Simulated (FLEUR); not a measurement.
# CdTe (F-43m) in FLEUR: a series of runs, part 2 of 2

FLEUR MaX-R8.1 (patched build s14). The steps go on from the part before.

## (3) Band structure, PW91

Changes to inp.xml since step 2:

```diff
@@ -6,8 +6,8 @@
    <calculationSetup>
-      <cutoffs Kmax="3.8" Gmax="11.8" GmaxXC="11.8" numbands="all"/>
+      <cutoffs Kmax="3.8" Gmax="11.8" GmaxXC="11.8" numbands="0"/>
       <scfLoop itmax="60" minDistance="0.00001" maxIterBroyd="15" imix="Anderson" alpha="0.05" precondParam="0.0" spinf="2.0"/>
       <coreElectrons ctail="T" frcor="F" kcrel="0" coretail_lmax="0"/>
-      <xcFunctional name="wc" relativisticCorrections="F"/>
+      <xcFunctional name="pw91" relativisticCorrections="F"/>
       <magnetism jspins="1"/>
-      <soc l_soc="T" theta="0.0" phi="0.0" spav="F"/>
+      <soc l_soc="F" theta="0.0" phi="0.0" spav="F"/>
       <expertModes spex="0" secvar="F"/>
```

crystal.txt

```
CdTe
&input cartesian=F /
0.0000000000  3.2050000000  3.2050000000
3.2050000000  0.0000000000  3.2050000000
3.2050000000  3.2050000000  0.0000000000
1.8897261246
1.0 1.0 1.0

2
52 0.7500000000  0.7500000000  0.7500000000
48 0.0000000000  0.0000000000  0.0000000000

&kpt div1=7 div2=7 div3=7 gamma=T /
```

Changes to inp.xml (bands) since step 2:

```diff
@@ -6,8 +6,8 @@
    <calculationSetup>
-      <cutoffs Kmax="3.8" Gmax="11.8" GmaxXC="11.8" numbands="all"/>
+      <cutoffs Kmax="3.8" Gmax="11.8" GmaxXC="11.8" numbands="0"/>
       <scfLoop itmax="60" minDistance="0.00001" maxIterBroyd="15" imix="Anderson" alpha="0.05" precondParam="0.0" spinf="2.0"/>
       <coreElectrons ctail="T" frcor="F" kcrel="0" coretail_lmax="0"/>
-      <xcFunctional name="wc" relativisticCorrections="F"/>
+      <xcFunctional name="pw91" relativisticCorrections="F"/>
       <magnetism jspins="1"/>
-      <soc l_soc="T" theta="0.0" phi="0.0" spav="F"/>
+      <soc l_soc="F" theta="0.0" phi="0.0" spav="F"/>
       <expertModes spex="0" secvar="F"/>
```

Potentials or basis: all-electron, FLAPW.

Started as:

```console
$ inpgen -f crystal.txt -profile fastHighL
$ # inp.xml edited to the form shown
$ fleur
$ fleur   # second run, on inp.xml (bands)
```

It took 73 s on 1 thread of Intel Xeon Platinum 8175M at 2.50GHz (Skylake/Cascade Lake), shared host; peak memory 0.06 GiB.

The run converged. Its results:

```yaml
Free_energy: -337277.3781 eV
Band_gap_on_the_k_mesh: 0.82 eV, direct
Band_gap_along_the_path: 0.82 eV, direct
Valence_electrons_inside_the_program's_atomic_spheres: Te 19.08; Cd 18.61 (radii Te 2.3, Cd 2.56 bohr)
```

Levels at the corners of the path, in eV from the valence-band top:
| point | band 18 | band 19 | band 20 | band 21 | band 22 | band 23 | band 24 | band 25 |
| --- | --- | --- | --- | --- | --- | --- | --- | --- |
| Γ | -8.12 | 0.00 | 0.00 | 0.00 | 0.82 | 4.60 | 4.60 | 4.60 |
| X | -7.60 | -4.47 | -1.97 | -1.97 | 2.54 | 2.66 | 8.98 | 9.29 |
| W | -7.50 | -4.35 | -2.45 | -2.33 | 4.35 | 4.68 | 5.60 | 6.30 |
| K | -7.54 | -4.37 | -2.70 | -1.64 | 2.87 | 4.56 | 7.41 | 7.54 |
| Γ | -8.12 | 0.00 | 0.00 | 0.00 | 0.82 | 4.60 | 4.60 | 4.60 |
| L | -7.74 | -4.61 | -0.82 | -0.82 | 1.83 | 5.20 | 5.20 | 7.07 |
| U | -7.54 | -4.37 | -2.70 | -1.64 | 2.87 | 4.56 | 7.41 | 7.54 |
| W | -7.50 | -4.35 | -2.45 | -2.33 | 4.35 | 4.68 | 5.60 | 6.30 |
| L | -7.74 | -4.61 | -0.82 | -0.82 | 1.83 | 5.20 | 5.20 | 7.07 |
| K | -7.54 | -4.37 | -2.70 | -1.64 | 2.87 | 4.56 | 7.41 | 7.54 |
| U | -7.54 | -4.37 | -2.70 | -1.64 | 2.87 | 4.56 | 7.41 | 7.54 |
| X | -7.60 | -4.47 | -1.97 | -1.97 | 2.54 | 2.66 | 8.98 | 9.29 |

Core levels (eV from the Fermi level):
```tsv
atom	levels
1 Te	1s1/2 -31605.8, 2s1/2 -4840.8, 2p1/2 -4535.4, 2p3/2 -4260.8, 3s1/2 -959.0, 3p1/2 -833.4, 3p3/2 -782.2, 4s1/2 -158.7, 3d3/2 -560.6, 3d5/2 -549.9
2 Cd	1s1/2 -26509.6, 2s1/2 -3931.6, 2p1/2 -3660.1, 2p3/2 -3467.6, 3s1/2 -729.8, 3p1/2 -621.0, 3p3/2 -586.6, 3d3/2 -393.9, 3d5/2 -387.0
```

Caveat: spin-orbit coupling is left out, which moves the levels of the heavy elements.

## (4) Equation of state, PW91, 30.95 Å³/atom (volume scaled by 0.94)

Changes to inp.xml since step 3:

```diff
@@ -24,3 +24,3 @@
       <xi:include xmlns:xi="http://www.w3.org/2001/XInclude" href="sym.xml"> </xi:include>
-      <bulkLattice scale="1.0">
+      <bulkLattice scale="0.9795861087">
          <bravaisMatrix>
@@ -34,3 +34,3 @@
       <species name="Tellurium (Te)" element="Te" atomicNumber="52">
-         <mtSphere radius="2.3" gridPoints="761" logIncrement="0.017"/>
+         <mtSphere radius="2.23" gridPoints="761" logIncrement="0.017"/>
          <atomicCutoffs lmax="9" lnonsphr="7"/>
@@ -51,3 +51,3 @@
       <species name="Cadmium (Cd)" element="Cd" atomicNumber="48">
-         <mtSphere radius="2.56" gridPoints="847" logIncrement="0.015"/>
+         <mtSphere radius="2.48" gridPoints="847" logIncrement="0.015"/>
          <atomicCutoffs lmax="10" lnonsphr="8"/>
```

Started as:

```console
$ inpgen -f crystal.txt -profile fastHighL
$ # inp.xml edited to the form shown
$ fleur
```

Run time: 60 s. Hardware: 1 thread of Intel Xeon Platinum 8175M at 2.50GHz (Skylake/Cascade Lake), shared host; peak memory 0.08 GiB.

The run converged. Its results:

```yaml
Free_energy: -337277.1812 eV
Band_gap_on_the_k_mesh: 1.02 eV, direct
Valence_electrons_inside_the_program's_atomic_spheres: Te 18.86; Cd 18.49 (radii Te 2.23, Cd 2.48 bohr)
```

Caveat: the plane-wave cutoff is short for the semicore states, which can make moduli rough; spin-orbit coupling is left out, which moves the levels of the heavy elements.

## (5) Equation of state, PW91, 31.60 Å³/atom (volume scaled by 0.96)

Changes to inp.xml since step 4:

```diff
@@ -24,3 +24,3 @@
       <xi:include xmlns:xi="http://www.w3.org/2001/XInclude" href="sym.xml"> </xi:include>
-      <bulkLattice scale="0.9795861087">
+      <bulkLattice scale="0.9864848297">
          <bravaisMatrix>
```

Started as:

```console
$ inpgen -f crystal.txt -profile fastHighL
$ # inp.xml edited to the form shown
$ fleur
```

It took 58 s on 1 thread of Intel Xeon Platinum 8175M at 2.50GHz (Skylake/Cascade Lake), shared host; peak memory 0.08 GiB.

It converged, with:

```
Free energy                                           : -337277.2383 eV
Band gap on the k mesh                                : 0.95 eV, direct
Valence electrons inside the program's atomic spheres : Te 18.85; Cd 18.47 (radii Te 2.23, Cd 2.48 bohr)
```

Caveat: the plane-wave cutoff is short for the semicore states, which can make moduli rough; spin-orbit coupling is left out, which moves the levels of the heavy elements.

## (6) Equation of state, PW91, 32.92 Å³/atom

Changes to inp.xml since step 5:

```diff
@@ -24,3 +24,3 @@
       <xi:include xmlns:xi="http://www.w3.org/2001/XInclude" href="sym.xml"> </xi:include>
-      <bulkLattice scale="0.9864848297">
+      <bulkLattice scale="1.0000000000">
          <bravaisMatrix>
```

Potentials or basis: all-electron, FLAPW.

Started as:

```console
$ inpgen -f crystal.txt -profile fastHighL
$ # inp.xml edited to the form shown
$ fleur
```

It took 61 s on 1 thread of Intel Xeon Platinum 8175M at 2.50GHz (Skylake/Cascade Lake), shared host; peak memory 0.08 GiB.

Results (log left out):

* Free energy: -337277.3238 eV
* Band gap on the k mesh: 0.82 eV, direct
* Valence electrons inside the program's atomic spheres: Te 18.83; Cd 18.43 (radii Te 2.23, Cd 2.48 bohr)

Caveat: the plane-wave cutoff is short for the semicore states, which can make moduli rough; spin-orbit coupling is left out, which moves the levels of the heavy elements.

## (7) Equation of state, PW91, 34.24 Å³/atom (volume scaled by 1.04)

Changes to inp.xml since step 6:

```diff
@@ -24,3 +24,3 @@
       <xi:include xmlns:xi="http://www.w3.org/2001/XInclude" href="sym.xml"> </xi:include>
-      <bulkLattice scale="1.0000000000">
+      <bulkLattice scale="1.0131594038">
          <bravaisMatrix>
```

Started as:

```console
$ inpgen -f crystal.txt -profile fastHighL
$ # inp.xml edited to the form shown
$ fleur
```

It took 65 s on 1 thread of Intel Xeon Platinum 8175M at 2.50GHz (Skylake/Cascade Lake), shared host; peak memory 0.08 GiB.

It converged, with:

```yaml
Free_energy: -337277.3729 eV
Band_gap_on_the_k_mesh: 0.71 eV, direct
Valence_electrons_inside_the_program's_atomic_spheres: Te 18.82; Cd 18.40 (radii Te 2.23, Cd 2.48 bohr)
```

Caveat: the plane-wave cutoff is short for the semicore states, which can make moduli rough; spin-orbit coupling is left out, which moves the levels of the heavy elements.

## (8) Equation of state, PW91, 34.90 Å³/atom (volume scaled by 1.06)

Changes to inp.xml since step 7:

```diff
@@ -24,3 +24,3 @@
       <xi:include xmlns:xi="http://www.w3.org/2001/XInclude" href="sym.xml"> </xi:include>
-      <bulkLattice scale="1.0131594038">
+      <bulkLattice scale="1.0196128224">
          <bravaisMatrix>
```

Started as:

```console
$ inpgen -f crystal.txt -profile fastHighL
$ # inp.xml edited to the form shown
$ fleur
```

Run time: 65 s. Hardware: 1 thread of Intel Xeon Platinum 8175M at 2.50GHz (Skylake/Cascade Lake), shared host; peak memory 0.08 GiB.

It converged, with:

| Quantity | Value |
| --- | --- |
| Free energy | -337277.3854 eV |
| Band gap on the k mesh | 0.65 eV, direct |
| Valence electrons inside the program's atomic spheres | Te 18.81; Cd 18.38 (radii Te 2.23, Cd 2.48 bohr) |

Caveat: the plane-wave cutoff is short for the semicore states, which can make moduli rough; spin-orbit coupling is left out, which moves the levels of the heavy elements.

## (9) Equation of state, PW91

Potentials or basis: all-electron, FLAPW.

No new run: the results of the series are fitted here.

What came out:

```yaml
Equilibrium_volume: "35.65 Å³/atom (rough: see the caveat)"
Bulk_modulus: 47 GPa (rough)
```

Energy against volume, from the lowest point:
```tsv
volume (Å³/atom)	energy (meV/atom)
30.947	102.11
31.605	73.52
32.922	30.79
34.239	6.25
34.897	0.00
```

Caveat: the fit is doubtful: noisy points or a state that changes with volume; the minimum lies near or beyond the end of the volumes run; the plane-wave cutoff is short for the semicore states, which can make moduli rough.

## (10) Summary

| task | level | spin | k mesh | muffin-tin radii | max iterations | mixing factor | mixer | mixer history | gap on the mesh (eV) |
| --- | --- | --- | --- | --- | --- | --- | --- | --- | --- |
| band structure | Wu-Cohen GGA | SOC, no magnetisation | 5 × 5 × 5 | Te 2.3, Cd 2.56 bohr | 60 | 0.05 | Anderson | 15 | 0.44 |
| band structure | PW91 | off | 7 × 7 × 7 | Te 2.3, Cd 2.56 bohr | 60 | 0.05 | Anderson | 15 | 0.82 |
| equation of state | PW91 | off | 7 × 7 × 7 | Te 2.23, Cd 2.48 bohr | - | - | - | - | - |

Alike in all rows: potentials or basis all-electron, FLAPW; cell as given; smearing fermi-dirac 0.05 eV; kmax 3.8 1/bohr.

Caveats: spin-orbit coupling is left out, which moves the levels of the heavy elements (some runs); the fit is doubtful: noisy points or a state that changes with volume (some runs); the minimum lies near or beyond the end of the volumes run (some runs); the plane-wave cutoff is short for the semicore states, which can make moduli rough (some runs).

Compare energies only between runs with the same functional and basis.

## (11) Against experiment

Step 2. A measured gap of CdTe is 1.607 eV (0 K; a printed reference work, data compilation); the calculated 0.44 eV misses it by -1.16 eV. So large a miss can be the level of theory's own, or it may mean another phase, state or a wrong row. The value is that of Wu-Cohen GGA, without temperature or zero-point motion.

Step 3. A measured gap of CdTe is 1.607 eV (0 K; a printed reference work, data compilation); the calculated 0.82 eV misses it by -0.78 eV. Spin-orbit coupling on Cd, Te is left out. The value is that of PW91, without temperature or zero-point motion. Semilocal functionals fall short of measured gaps as a rule.
